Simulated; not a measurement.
# SiC (Moissanite 3C) (F-43m): notebook

Aim: see how the results for SiC (Moissanite 3C) move with the level of theory and the settings. Levels: LDA, PBE, r2SCAN, revPBE, PBEsol. Tasks: Born charges and dielectric tensor, band structure, elastic constants.

Everything below comes from runs of the program. Logs are shortened: lines on timing, memory, paths and dates and some standing lists are left out, and cuts for length are marked.

**Measured values to compare with.**

From “Insight into the structural, elastic and electronic properties of a new orthorhombic 6O-SiC polytype”, 2020, pmc:7200658, for a bulk crystal of SiC: band gap 2.4 eV (indirect).

“Infrared properties of SiC particles”, 1999, arxiv:astro-ph/9903031 quotes, for a bulk crystal of SiC: high-frequency dielectric constant 6.49.

How close the calculation comes is told below.

## 1. Starting point

The structure is cubic, space group F-43m (No. 216). The conventional cell has a = 4.358 Å, b = 4.358 Å, c = 4.358 Å, α = 90.00°, β = 90.00°, γ = 90.00°. Around Si (site symmetry -43m) lie 4 C at 1.89 Å. C (site symmetry -43m) is surrounded by 4 Si at 1.89 Å.

## 2. Born charges and dielectric tensor, LDA

Contents of input.yaml:

```yaml
crystal:
  lattice:
    - [0.0, 2.179, 2.179]
    - [2.179, 0.0, 2.179]
    - [2.179, 2.179, 0.0]
  atoms:
    - { symbol: Si, position: [0.0, 0.0, 0.0] }
    - { symbol: C, position: [0.75, 0.75, 0.75] }
kpoints:
  mp_grid: { grid: [10, 10, 10] }
scf:
  occupations: { method: fixed }
hamiltonian:
  xc: lda
  pseudopotentials: { kind: all_electron, datasets: crystal }
output: {}
dielectric: {}
```

Potentials or basis: all-electron PAW datasets made for the crystal.

On the command line:

```sh
$ dft run input.yaml --threads 1 --pin off --max-ram 3072MiB --backend cpu --events-out ev --progress --plain --runs-dir out
```

The program printed:

```text
Warning: RAYON_NUM_THREADS=1 ignored (pool sized by the plan → 1); use --threads N
hamiltonian.pseudopotentials.datasets: crystal makes datasets for this crystal and solves the spheres of its atoms anew in each pass: cutoff 380.0 eV, the density's 1520.0 eV; for an error of 0.50 meV an atom under PBE, 1.0 meV for the cell; an energy difference from a run of another recipe may be off by several times the error for the cell, under r2SCAN by more, where some 0.1 meV an atom stays at smaller errors; in a run that uses the all-electron wave functions in the spheres, carries its plane waves along with the cell (elastic.basis: deformed) or is on a recipe of such a run or, without exact exchange, of a hybrid, they include no finite-basis correction of the energy (for plane waves above the cutoff): energies differ from those of runs with it by up to 1.1 meV an atom at a dataset_error of 0.2 meV (4 under r2SCAN), and by more at a larger error or with an open f shell (one dataset_recipe, of a run without it, keeps both alike, but for a hybrid, which always has it); C in spheres of 0.958 Å, 4 of its electrons in bands; Si in spheres of 0.921 Å, 4 of its electrons in bands, 8 on its site; only band paths and densities of states list, in semicore columns, the levels of the semicore shells that are solved separately: 2s of Si, 2p of Si
Engine: dft, x86_64-unknown-linux-gnu
Pseudopotentials: kind: all_electron
Pseudopotential: Si, paw, valence charge 12, recommended cutoff 380 eV (normal), crystal/all_electron/lda/scalar/gaussian/Si, Koelling and Harmon's equation, gaussian nucleus
Pseudopotential: C, paw, valence charge 4, recommended cutoff 380 eV (normal), crystal/all_electron/lda/scalar/gaussian/C, Koelling and Harmon's equation, gaussian nucleus
Functional definition: SPW92
  exchange = slater_x
  correlation = pw_c
davidson cushion auto → on  (no smearing: the cushion is to keep the highest requested band from converging to the state above it; pin scf.eigensolver.cushion to override)
Crystal: 2 atoms, lattice volume = 20.692 Å³
Basis set: ecut = 380 eV, 331 PW (Γ), exchange–correlation on 40×40×40 points (8 copies of the dense FFT grid, shifted against one another)
Bands: 8, of which v1, the nominal top of the filled ones, is band 4 counted from 1 (3 counted from 0)
Symmetry: 24 space group operations
k-points: 171 of 1000 (irreducible under 4 space group operations, time reversal used)
Non-local potential: Si, projectors of the file, l = 0: 1, l = 1: 1
Non-local potential: C, projectors of the file, l = 0: 1, l = 1: 1
PAW form: soft (Blöchl's): semilocal exchange-correlation on the pseudo side does not see the compensation charge
PAW one-centre angular grid: Si, 110 points (default); XC on its mesh's 1867 points in the sphere
PAW one-centre angular grid: C, 110 points (default); XC on its mesh's 1955 points in the sphere
Initial density: superposition of atomic densities (neutral atoms: chi_scale 0, normalization atom)
Initial wavefunctions: pseudopotential atomic-orbital guess
Functional: x = slater, c = lda
iter 1 solved again at ethr=7.44e-2 eV; its pass at ethr=1.00e-1 eV (dr2=5.95e0 eV) is discarded
SCF iter   1: F=—  HF=-8896.344233 eV  |F-HF|=—  |Δ(HF+E_count)|=         —  Δρ=1.57e-1  dr2=5.96e0  ethr=7.44e-2  ⟨swp⟩=2.0  Hψ=9475  notcnv=0
preconditioner: auto → none  [insulator: Δε(μ)=3.436 eV  Ē_g=14.800 eV  n_scr=0 (ndim 8)  ℏωp=23.1 eV  f_vac=0.000  ε∞_Penn≈3.4]
iter 2 solved again at ethr=4.26e-3 eV; its pass at ethr=7.44e-2 eV (dr2=3.40e-1 eV) is discarded
SCF iter   2: F=—  HF=-8894.776209 eV  |F-HF|=—  |Δ(HF+E_count)|=    1.57e0  Δρ=5.06e-2  dr2=3.61e-1  ethr=4.26e-3  ⟨swp⟩=2.3  Hψ=7027  notcnv=0  defer=1
SCF iter   3: F=—  HF=-8894.683004 eV  |F-HF|=—  |Δ(HF+E_count)|=   9.32e-2  Δρ=1.64e-2  dr2=3.31e-2  ethr=4.26e-3  ⟨swp⟩=2.0  Hψ=3425  notcnv=0
SCF iter   4: F=—  HF=-8894.691993 eV  |F-HF|=—  |Δ(HF+E_count)|=   8.99e-3  Δρ=4.80e-3  dr2=3.62e-3  ethr=4.13e-4  ⟨swp⟩=2.0  Hψ=4276  notcnv=0
SCF iter   5: F=—  HF=-8894.693226 eV  |F-HF|=—  |Δ(HF+E_count)|=   1.23e-3  Δρ=7.61e-4  dr2=8.34e-5  ethr=4.52e-5  ⟨swp⟩=3.0  Hψ=3664  notcnv=0
SCF iter   6: F=—  HF=-8894.693311 eV  |F-HF|=—  |Δ(HF+E_count)|=   8.43e-5  Δρ=8.29e-5  dr2=6.87e-7  ethr=1.04e-6  ⟨swp⟩=3.0  Hψ=4393  notcnv=0
SCF iter   7: F=—  HF=-8894.693311 eV  |F-HF|=—  |Δ(HF+E_count)|=   7.30e-7  Δρ=6.18e-6  dr2=4.77e-9  ethr=8.59e-9  ⟨swp⟩=3.0  Hψ=4841  notcnv=0
SCF iter   8: F=-8894.693311 eV  HF=-8894.693311 eV  |F-HF|=2.18e-11  |Δ(HF+E_count)|=   2.59e-9  Δρ=6.78e-7  dr2=4.56e-11  ethr=5.97e-11  ⟨swp⟩=3.0  Hψ=4021  notcnv=0
SCF 1 converged in 8 iterations: F = -8894.693311 eV  dr2 = 4.56e-11
the response reads at least the filled bands of the reference SCF and the lowest empty band at each k-point, and that SCF's band table does not vouch for those bands. The notice of the band table in this run's record says why
NSCF: frozen V_eff on 2 k-points
DFPT response loops at Γ: preconditioner auto → none (the input reference at scf.mixing.eps_inf says where Resta's filter doesn't serve); β = 0.50; Broyden in place of MSR1
WARN: field response: ε∞, Z* and everything formed from them stand on the 10×10×10 k-mesh, whose period is 15.05 times the interband length at k = (0.0000, -0.5000, -0.5000), direct gap 4.510 eV, 14 or more, which is no proof that they serve; points inside a basis were not begun: none includes the bands' part inside the spheres of datasets made for the crystal
SCF converged after 8 iterations
Free energy (F): -8894.693311 eV
Harris-Foulkes:  -8894.693311 eV  (|F-HF|=2.18e-11)
Internal energy: -8894.693311 eV  (E = F + TS)
E sigma→0 (E₀):  -8894.693311 eV
Past the cutoff: waves up to 1.5 times it would add -0.000229 eV an atom, which no energy here includes
By the cutoff:   a pressure is off by up to 0.025 GPa (6 times that energy over an atom's volume, and 0.004 GPa: a bound that held against runs at twice the plane waves)
Past the cutoffs: a stress includes 0.0061 GPa for waves and charges beyond them
In the spheres:  the bands' charges fall short by 3.9e-7 e at most (sound up to 1e-3), those of shells solved beside the bands by 8.3e-8 e (sound up to 5e-4)
Fermi energy:    10.530818 eV
--- Per-component energies (eV) ---
  E_band       = 37.328429
  E_kinetic    = 120.807811
  E_local      = -1506.710954  (includes V_loc(G=0)·N_el)
  E_nonlocal   = 16.123164
  E_hartree    = 655.490673
  E_xc         = -86.257698
  E_vxc        = -109.893274  (∫ρ·V_xc dr)
  E_paw        = -10359.359418  (= ΣΔE_a)
  E_vpaw       = -3398.319697  (= ΣTr[D̂ρ^β])
  E_ewald      = -1339.127024
  E_smearing   = -0.000000  (= −TS)
  E_closure    = 3604.340135  (closes the sum)
  Σ components = -8894.693311   (vs F -8894.693311, Δ=0.00e0)
  The terms above E_closure are by the made datasets' own strengths, without shells solved beside the bands.
--- Band table (eV; the first three rows and the last of 171) ---
  k-point 0: bands = ["-4.7887", "10.5308", "10.5308", "10.5308", "16.8066", "17.7266", "17.7266", "17.7266"]
  k-point 1: bands = ["-4.5927", "9.5320", "10.3961", "10.3961", "17.0203", "17.9688", "17.9688", "18.0221"]
  k-point 2: bands = ["-4.0129", "7.4215", "10.0876", "10.0876", "16.6854", "18.3295", "18.3295", "19.2227"]
  k-point 170: bands = ["0.2830", "3.4281", "5.3440", "6.6603", "15.6087", "18.9212", "20.2628", "21.1480"]
--- Dielectric response (ions clamped): 1 representative field direction + reference, on 171 of 1000 k-points (Σ response iterations 8) ---
  k mesh reduced under 4 symmetry operations, with k and −k counted as one. Each operation leaves every solved perturbation unchanged. A smaller set is not considered because the run solves the response to a homogeneous field
  ε∞ (high-frequency dielectric tensor):
        6.985682     0.000000     0.000000
       -0.000000     6.985682     0.000000
       -0.000000    -0.000000     6.985682
  Born effective charges Z* (e; rows j = field, columns β = displacement):
    site 0:
         2.71619   -0.00000   -0.00000
         0.00000    2.71619   -0.00000
         0.00000    0.00000    2.71619
    site 1:
        -2.71619    0.00000    0.00000
         0.00000   -2.71619    0.00000
        -0.00000   -0.00000   -2.71619
  Z* charge neutrality: 1.249e-4 e pre-enforcement
  k-mesh period / interband length: 30.8 Å / 2.05 Å = 15.05 at k = (0.0000, -0.5000, -0.5000), direct gap 4.510 eV — 14 or more, which is no proof of convergence
```

It took 92 s on 1 thread of Intel Xeon at 2.50GHz (Skylake/Cascade Lake), shared host; peak memory 0.76 GiB.

Results:

| Property | Result |
| --- | --- |
| Free energy | -8894.6933 eV |
| Band gap on the k mesh | 1.32 eV, indirect (least direct gap 4.51 eV) |
| Electronic dielectric tensor (diagonal) | 6.99 |
| Born charges (mean of the diagonal) | Si +2.72; C -2.72 e |

Electronic dielectric tensor:
```
6.99 0.00 0.00
0.00 6.99 0.00
0.00 0.00 6.99
```

Born effective charge tensors (e):
atom 1, Si
```
2.72 0.00 0.00
0.00 2.72 0.00
0.00 0.00 2.72
```
atom 2, C
```
-2.72  0.00  0.00
 0.00 -2.72  0.00
 0.00  0.00 -2.72
```

Caveat: the program warned that the printed levels may be off, so bands, gaps and densities of states are rough.

[end of part 1 of 3]
